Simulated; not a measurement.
# NaCoO2 (R-3m): a series of runs

One crystal, NaCoO2, is run at these levels: PBE; tasks: single point.

All numbers are computed with an electronic-structure code; they aren't measurements. Logs are shortened: lines on timing, memory, paths and dates and some standing lists are left out, and cuts for length are marked.

## 1. The structure

Symmetry: R-3m, No. 166, trigonal system. Conventional cell: a = 2.881 Å, b = 2.881 Å, c = 15.440 Å, α = 90.00°, β = 90.00°, γ = 120.00°. Co (site symmetry -3m) is surrounded by 6 O at 1.93 Å. Na (site symmetry -3m) has 6 O at 2.30 Å as nearest neighbours. O (site symmetry 3m) has 3 Co at 1.93 Å as nearest neighbours.

The cell is a database's computed one.

## 2. Single point, PBE, collinear spin, ferromagnetic start

The input, input.yaml:

```yaml
crystal:
  lattice:
    - [1.4406845822, 0.8317796313, 5.146655142]
    - [-1.4406845822, 0.8317796313, 5.146655142]
    - [0.0, -1.6635592627, 5.146655142]
  atoms:
    - { symbol: Co, position: [0.5, 0.5, 0.5], spin: 2.0 }
    - { symbol: Na, position: [0.0, 0.0, 0.0] }
    - { symbol: O, position: [0.76940706, 0.76940706, 0.76940706] }
    - { symbol: O, position: [0.23059294, 0.23059294, 0.23059294] }
hamiltonian:
  xc: pbe
  pseudopotentials: { kind: paw }
magnetization:
  spin_polarized: true
kpoints:
  mp_grid: { grid: [11, 11, 11] }
scf:
  occupations: { method: gaussian, width: 0.013 }
output:
  forces: true
  stress: true
  eigenvalues: true
```

Potentials or basis: built-in PAW.

The run is started by

```bash
> dft run input.yaml --threads 2 --pin off --max-ram 5632MiB --backend cpu --events-out ev --progress --plain --runs-dir out
```

Log:

```text
Warning: RAYON_NUM_THREADS=2 ignored (pool sized by the plan → 2); use --threads N
basis.fft_grid_basis auto: the FFT boxes are laid along the combinations [[1, 0, -1], [0, 1, -1], [0, 0, 1]] of the cell's own vectors, 2.881, 2.881 and 5.409 Å long. The dense box has 20×20×40 points. Along the cell's own vectors, as sized, it would have 40×40×40, 4.00 times as many. Of the 12 symmetry operations that the crystal satisfies within crystal.symmetry.tolerance (time reversal apart; of a slab, those that keep its plane) the dense box along the cell's own vectors carries 12, and the one as laid loses 8 of those. basis.fft_grid_basis: typed keeps the cell's own vectors: state it where this run's energies or levels are differenced outside the engine with another run's, or held beside a run that keeps those vectors.
Engine: dft, aarch64-unknown-linux-gnu
Pseudopotentials: kind: paw
Pseudopotential: Co, paw, valence charge 17, recommended cutoff 420 eV (normal), Co.paw
Pseudopotential: Na, paw, valence charge 9, recommended cutoff 420 eV (normal), Na.paw
Pseudopotential: O, paw, valence charge 6, recommended cutoff 420 eV (normal), O.paw
Functional definition: PBE
  parameter kappa = 0.804
  parameter beta = 0.06672455060314922
  exchange = pbe_x(kappa = kappa, mu = beta*pi^2/3)
  correlation = pbe_c(beta = beta)
Crystal: 4 atoms, lattice volume = 37.004 Å³
Basis set: ecut = 420 eV, 701 PW (Γ), FFT grids on a1−a3, a2−a3, a3, exchange–correlation on 40×40×80 points (8 copies of the dense FFT grid, shifted against one another)
Bands: 24, of which v1, the nominal top of the filled ones, is band 19 counted from 1 (18 counted from 0)
Symmetry: 12 space group operations
Space group: R-3m (ITA 166), of the structure as read, at distance tolerance 3.3e-5 Å
Magnetic group: BNS 166.97 (UNI 1327), of the structure as read, at distance tolerance 3.3e-5 Å
k-points: 146 of 1331
Non-local potential: Co, projectors of the file, l = 0: 3, l = 1: 2, l = 2: 3, l = 3: 1
Non-local potential: Na, projectors of the file, l = 0: 3, l = 1: 2, l = 2: 1
Non-local potential: O, projectors of the file, l = 0: 2, l = 1: 2, l = 2: 1
PAW form: soft (Blöchl's): semilocal exchange-correlation on the pseudo side does not see the compensation charge
PAW one-centre angular grid: Co, 590 points (default); XC on 64 Gauss nodes
PAW one-centre angular grid: Na, 110 points (default); XC on 64 Gauss nodes
PAW one-centre angular grid: O, 110 points (default); XC on 64 Gauss nodes
[... 18 lines left out ...]
SCF 1 converged in 12 iterations: F = -7747.689296 eV  dr2 = 6.16e-10
WARN: the starting moments were not kept: the SCF closed with an absolute magnetisation of 2.0e-6 μB, where they sum to 2 μB in size (1 site). That is at most 0.1 of that sum. Measured as dr2_m measures the in/out step, that magnetisation stands 1.6e-12 eV from none, at or under the dr2_threshold of 1.0e-7 eV: it is no larger than a step whose dr2_m would equal this threshold. The system may hold no moment; this SCF shows only that its start led to no more than that. To try another start: raise the starting moments (crystal.atoms[].spin, magnetization.per_species, magnetization.initial_magnetization, or on a non-collinear deck that types none of these the spinor_matrix: blocks that start its atoms; where the total moment is fixed, keep their sum and leave initial_magnetization as it is; typed ones take the place of any that the run laid by itself, positive ones on a crystal's lanthanoids without a Hubbard term where scf.initial_density.shell_occupations: [] is typed) or, if the notice of its spin-set hold's release reads "site moments contracting" or "site moments show no strong build", lengthen the hold (scf.mixing.spin_hold: { on: { confirm: 4 } }). Each may lead to a state that holds a moment. A second SCF, from the converged charge density, with the starting moments and any scf.initial_density.shell_occupations laid on it anew, would have followed, and was not run: the deck does not ask for one (magnetization.retry_lost_moments is false, the default). To let it run, set magnetization.retry_lost_moments: true and run the deck again, where that key's refused combinations let it; where memory then withholds it, that run's warning says so.
SCF converged after 12 iterations
Magnetization: 0.0000 μB (19.0000 up, 19.0000 down)
Absolute magnetization: 0.0000 μB (∫|ρ↑−ρ↓|, with the PAW one-centre terms)
Spin contamination: 0.0000 ħ² per cell (⟨S²⟩ above its minimum at these occupations)
Per-site moments (μB) at R_I (Å): [(4.1571545567023716e-7, 0.7979115799089852), (1.723524526417209e-8, 0.9481941166988078), (-4.895296885133286e-7, 0.7979115799089852), (-4.895296885176804e-7, 0.7979115799089856)]
Free energy (F): -7747.689296 eV
Harris-Foulkes:  -7747.689296 eV  (|F-HF|=6.17e-10)
Internal energy: -7747.689296 eV  (E = F + TS)
E sigma→0 (E₀):  -7747.689296 eV
Fermi energy:    11.639762 eV
--- Per-component energies (eV) ---
  E_band       = -492.745668
  E_kinetic    = 924.327055
  E_local      = -5383.449476  (includes V_loc(G=0)·N_el)
  E_nonlocal   = 666.191372
  E_hartree    = 2168.800608
  E_xc         = -346.181879
  E_vxc        = -444.543181  (∫ρ·V_xc dr)
  E_paw        = -2091.258060  (= ΣΔE_a)
  E_vpaw       = -592.875848  (= ΣTr[D̂ρ^β])
  E_aug_tail   = 0.004798  (compensation charges beyond the density's cutoff)
  E_ewald      = -3686.123714
  E_smearing   = -0.000000  (= −TS)
  E_closure    = -0.000000  (closes the sum)
  Σ components = -7747.689296   (vs F -7747.689296, Δ=0.00e0)
--- Forces (eV/Å), atoms counted from 1 ---
  atom   1  Co     0.00000000     0.00000000    -0.00000000
  atom   2  Na    -0.00000000    -0.00000000     0.00000000
  atom   3  O      0.00000000    -0.00000000     0.05524016
  atom   4  O      0.00000000     0.00000000    -0.05524016
  max |Σ_I F_I| component: 6.94e-18 eV/Å
--- Stress (GPa, compression-positive) ---
        7.309904       0.000000       0.000000
        0.000000       7.309904       0.000000
        0.000000       0.000000       4.570614
  P = ⅓ Tr σ = 6.3968 GPa (63.968 kbar)
--- Band table (eV; the first three rows and the last of 292) ---
  k-point 0 ↑: bands = ["-83.9155", "-47.2180", "-47.2180", "-47.1081", "-40.1181", "-12.1371", "-11.9207", "-11.9207", "-8.8691", "-6.9409", "4.3667", "5.8708", "5.8708", "8.6842", "8.9493", "8.9493", "9.9540", "9.9540", "10.9126", "13.1873", "13.1873", "15.1207", "19.2626", "21.3260"]
  k-point 1 ↑: bands = ["-83.9151", "-47.2227", "-47.2191", "-47.1074", "-40.1150", "-12.1248", "-11.9539", "-11.9264", "-8.7654", "-6.9493", "4.5011", "5.7368", "5.9195", "8.3334", "8.6612", "8.7737", "10.1174", "10.1969", "10.9483", "12.9632", "13.1371", "15.4952", "19.6237", "21.4826"]
  k-point 2 ↑: bands = ["-83.9139", "-47.2354", "-47.2221", "-47.1054", "-40.1068", "-12.0918", "-12.0391", "-11.9415", "-8.4819", "-6.9704", "4.8588", "5.4666", "6.0485", "7.1940", "8.1859", "8.8508", "10.2305", "10.5244", "11.0090", "12.5223", "13.0412", "16.4167", "20.3534", "21.9369"]
  k-point 145 ↓: bands = ["-83.9151", "-47.2227", "-47.2191", "-47.1074", "-40.1149", "-12.1658", "-11.9526", "-11.9264", "-8.4999", "-7.2254", "5.2143", "5.6127", "5.9419", "7.7308", "8.3221", "8.6144", "10.0948", "10.1900", "11.0946", "12.9416", "13.1776", "17.0776", "18.5582", "21.0304"]
```

Run time: 12 s. Hardware: 2 threads of Arm Neoverse V1, shared host; peak memory 0.47 GiB.

What came out:

| Quantity | Value |
| --- | --- |
| Free energy | -7747.6893 eV |
| Pressure | 6.4 GPa |
| Largest force | 0.055 eV/Å |
| Band gap on the k mesh | 0.99 eV, indirect (least direct gap 1.07 eV) |
| Net moment | 0.00 μB per cell |
| Absolute moment | 0.00 μB per cell |

Forces on the atoms (eV/Å):
```
Co   0.000  0.000  0.000
Na   0.000  0.000  0.000
O    0.000  0.000  0.055
O    0.000  0.000 -0.055
```

Caveat: the starting moments collapsed, and a magnetic state may lie lower; odd divisions of the mesh miss points on the zone boundary, where band edges often lie, so the gap on the mesh can be too wide; the pressure holds a Pulay correction of +0.7 GPa for the finite cutoff; the starting moments weren't kept.

## 3. Single point, PBE, collinear spin, ferromagnetic start

input.yaml, as its differences from that of step 2:

```diff
@@ -18,3 +18,3 @@
 scf:
-  occupations: { method: gaussian, width: 0.013 }
+  occupations: { method: gaussian, width: 0.014 }
 output:
```

Potentials or basis: built-in PAW.

The run is started by

```bash
> dft run input.yaml --threads 2 --pin off --max-ram 5632MiB --backend cpu --events-out ev --progress --plain --runs-dir out
```

Wall time 12 s (2 threads of Arm Neoverse V1, shared host); peak memory 0.47 GiB.

Results (log left out):

| Property | Result |
| --- | --- |
| Free energy | -7747.6893 eV |
| Pressure | 6.4 GPa |
| Largest force | 0.055 eV/Å |
| Band gap on the k mesh | 0.99 eV, indirect (least direct gap 1.07 eV) |
| Net moment | 0.00 μB per cell |
| Absolute moment | 0.00 μB per cell |

Forces on the atoms (eV/Å):
```
Co   0.000  0.000  0.000
Na   0.000  0.000  0.000
O    0.000  0.000  0.055
O    0.000  0.000 -0.055
```

Stress tensor (GPa, compression positive):
```
7.31 0.00 0.00
0.00 7.31 0.00
0.00 0.00 4.57
```

Levels at points of the mesh, in eV from the valence-band top:
Spin up:
```csv
k point,band 15,band 16,band 17,band 18,band 19,band 20,band 21,band 22,band 23,band 24
"(0.00, 0.00, 0.00)",-2.20,-2.20,-1.19,-1.19,-0.23,2.04,2.04,3.98,8.12,10.18
```
Spin down:
```csv
k point,band 15,band 16,band 17,band 18,band 19,band 20,band 21,band 22,band 23,band 24
"(0.00, 0.00, 0.00)",-2.20,-2.20,-1.19,-1.19,-0.23,2.04,2.04,3.98,8.12,10.18
```

Caveat: the starting moments collapsed, and a magnetic state may lie lower; odd divisions of the mesh miss points on the zone boundary, where band edges often lie, so the gap on the mesh can be too wide; the pressure holds a Pulay correction of +0.7 GPa for the finite cutoff; the starting moments weren't kept. A k mesh can miss the band edges.
